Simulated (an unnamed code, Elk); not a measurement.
## ScS: eigenvalues along the path

```
CELL_PARAMETERS angstrom
0.00000 2.58300 2.58300
2.58300 0.00000 2.58300
2.58300 2.58300 0.00000
ATOMIC_POSITIONS crystal
Sc 0.50000 0.50000 0.50000
S 0.00000 0.00000 0.00000
```

Atom numbers follow the list: Sc1, S2.

The cell is COD entry 1539525, as deposited and not checked against the literature; nothing was relaxed.

Spin polarisation is left out, and whether a magnetic state lies lower isn't shown here.

Level of theory: Elk 11.2.3 with local patches, DFT, PBE, all-electron APW+lo, Dirac cores, scalar-relativistic bands with second-variational spin-orbit coupling.

Sampling and basis: a Γ-centred 8×8×8 k mesh, Fermi–Dirac smearing of 0.0272 eV, R·Kmax = 8 on the mean sphere radius, lmax = 10, no spin polarisation; Elk's stock basis has no local orbital for empty d or f shells, so empty levels can lie too high; the unnamed code's LAPW agrees with Elk's plain run of this crystal in finding no gap (where the two part, Elk's levels and gaps are left out); second-variational spin–orbit splittings of p shells run somewhat low.

Path points, in fractions of the reciprocal vectors: Γ (0.000, 0.000, 0.000), X (0.500, 0.000, 0.500), U (0.625, 0.250, 0.625), K (0.375, 0.375, 0.750), L (0.500, 0.500, 0.500), W (0.500, 0.250, 0.750). Levels in eV from the Fermi level, one of each degenerate spinor pair; bands 9 to 35, counted from the lowest band of the run. The gap is zero.

```
# k(1/Å) point b9 b11 b13 b15 b17 b19 b21 b23 b25 b27 b29 b31 b33 b35
0.000 Γ -15.65 -3.10 -3.00 -3.00 -0.32 -0.32 -0.31 0.22 0.22 2.64 8.71 11.07 11.07 11.09
0.243 - -15.50 -4.06 -3.35 -3.28 -0.56 0.20 0.22 0.29 0.97 3.47 8.70 10.53 10.55 11.80
0.487 - -15.14 -5.46 -3.80 -3.74 -1.11 0.50 1.23 1.25 1.76 5.63 8.72 8.95 9.80 9.83
0.730 - -14.77 -6.30 -4.12 -4.05 -1.68 0.77 2.04 2.06 2.44 5.84 8.06 8.77 9.97 10.01
0.973 - -14.55 -6.49 -4.27 -4.21 -2.09 1.00 2.30 2.31 2.97 3.85 8.81 9.28 11.48 11.52
1.216 X -14.50 -6.45 -4.32 -4.25 -2.23 1.09 2.30 2.32 2.79 3.48 8.83 9.58 13.40 13.48
1.360 - -14.47 -6.41 -4.62 -4.35 -1.92 1.27 2.27 2.30 2.76 3.72 8.69 9.31 13.15 13.38
1.503 - -14.41 -6.32 -5.28 -4.52 -1.27 1.77 2.16 2.25 2.65 4.38 8.33 8.69 12.39 13.24
1.646 U -14.33 -6.15 -5.94 -4.73 -0.49 1.98 2.16 2.48 2.48 5.16 7.94 8.04 11.33 12.48
1.832 - -14.30 -6.25 -5.89 -4.95 0.06 1.58 2.19 2.44 2.61 5.84 7.53 8.07 10.13 12.50
2.019 - -14.29 -6.33 -5.73 -5.16 0.84 0.86 2.21 2.46 2.59 6.61 7.19 8.11 9.27 12.54
2.205 - -14.30 -6.25 -5.89 -4.95 0.06 1.58 2.19 2.44 2.61 5.84 7.53 8.07 10.13 12.50
2.391 K -14.33 -6.15 -5.94 -4.73 -0.49 1.98 2.16 2.48 2.48 5.16 7.94 8.04 11.33 12.48
2.649 - -14.29 -6.68 -5.69 -4.97 1.06 1.47 1.78 2.04 3.97 5.14 7.27 8.42 9.30 11.43
2.907 - -14.56 -6.52 -5.01 -4.86 0.84 1.15 1.44 2.00 4.42 4.64 7.29 8.57 8.80 10.99
3.165 - -15.05 -5.50 -4.37 -4.18 0.24 0.46 0.83 1.28 2.88 4.79 7.91 8.88 10.26 10.94
3.423 - -15.48 -4.01 -3.57 -3.39 -0.17 -0.09 0.13 0.56 1.10 3.44 8.58 10.32 11.02 11.42
3.681 Γ -15.65 -3.10 -3.00 -3.00 -0.32 -0.32 -0.31 0.22 0.22 2.64 8.71 11.07 11.07 11.09
3.892 - -15.53 -3.72 -3.40 -3.34 -0.14 -0.14 -0.11 0.68 0.68 3.17 8.62 10.85 10.85 11.14
4.102 - -15.22 -5.03 -4.03 -3.98 0.18 0.29 0.29 1.75 1.76 4.24 8.10 9.93 9.95 11.97
4.313 - -14.79 -6.30 -4.59 -4.55 0.59 0.88 0.88 2.98 3.00 4.40 8.35 8.49 8.53 12.90
4.524 - -14.38 -7.23 -4.95 -4.91 1.25 1.49 1.49 3.40 4.07 4.09 7.12 7.16 9.75 13.18
4.734 L -14.21 -7.58 -5.08 -5.04 1.77 1.77 2.03 2.41 4.63 4.65 6.42 6.47 10.63 13.39
4.949 - -14.22 -7.42 -5.19 -5.03 1.36 1.68 1.96 3.05 4.17 4.35 6.70 7.14 9.84 13.26
5.164 - -14.25 -6.97 -5.47 -5.01 1.00 1.22 2.07 3.04 3.30 5.08 7.02 8.49 8.78 12.60
5.379 - -14.29 -6.33 -5.73 -5.16 0.84 0.86 2.21 2.46 2.59 6.61 7.19 8.11 9.27 12.54
5.594 W -14.30 -5.83 -5.82 -5.47 0.79 0.81 2.01 2.32 2.40 7.26 7.87 7.88 8.56 14.33
5.797 - -14.35 -6.18 -5.31 -5.21 -0.44 1.74 1.80 2.32 2.55 5.56 8.12 8.21 10.45 14.11
6.000 - -14.45 -6.38 -4.69 -4.61 -1.63 1.38 2.20 2.31 2.72 4.00 8.59 9.07 12.52 13.68
6.203 X -14.50 -6.45 -4.32 -4.25 -2.23 1.09 2.30 2.32 2.79 3.48 8.83 9.58 13.40 13.48
```

Wall times with 2 atoms in the input: unnamed code, 19 s, on one thread (processor not recorded). Time covers all that its run computed. The unnamed code was a development build.
